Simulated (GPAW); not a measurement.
Crystal: FePt (Tetraferroplatinum).

```
CELL_PARAMETERS angstrom
2.72350 0.00000 0.00000
0.00000 2.72350 0.00000
0.00000 0.00000 3.72000
ATOMIC_POSITIONS crystal
Pt 0.50000 0.50000 0.50000
Fe 0.00000 0.00000 0.00000
```

```yaml
Program: GPAW 26.7.0
Task: relaxation of cell and atoms
Functional: RPBE
Dispersion: D3
Potentials_or_basis: the program's PAW data sets (release 1.2.1) made for this functional
Cutoff: 600 eV
Basis: pw
k_mesh: 7 × 7 × 5
Occupations: fermi-dirac, width 0.05 eV
Spin: collinear spin, ferromagnetic start
Starting_moments: "[0.0, 3.0] μB"
```

At the start: pressure 2.9 GPa; volume 13.80 Å³/atom.

Task: Where does the relaxation end?

Result: Over 7 steps the energy falls by 2.5 meV/atom and the volume is 14.00 Å³/atom (+1.5 %); space group P4/mmm (No. 123, to 0.05 Å); moment 3.28 μB per cell.

Step by step:
```
step  energy change (eV)  largest force (eV/Å)  pressure (GPa)  volume (Å³)
   1              0.0000                0.0000            2.95        27.59
   2             -0.0024                0.0000            1.89        27.74
   3             -0.0042                0.0000           -0.02        28.02
   4             -0.0043                0.0000           -0.07        28.03
   5             -0.0045                0.0000           -0.30        28.05
   6             -0.0048                0.0000           -0.26        28.03
   7             -0.0049                0.0000           -0.10        28.00
```

Final structure:
```
Pt Fe
1.0
     2.72456    0.00000    0.00000
     0.00000    2.72456    0.00000
     0.00000    0.00000    3.77148
Pt Fe
1 1
Direct
  0.50000 0.50000 0.50000
  0.00000 0.00000 0.00000
```

Caveat: each step starts from the last one's moments, so a moment once lost doesn't come back; the real-space grid changes only in steps as the cell moves; pairwise dispersion overbinds metals, which lowers pressure and volume.

Timing: a run of the RPBE+D3 cell relaxation behind this (2 atoms in its input) took 2.6 min (wall time) on one thread of Arm Neoverse V1. The host was shared with other jobs, which can slow a run.
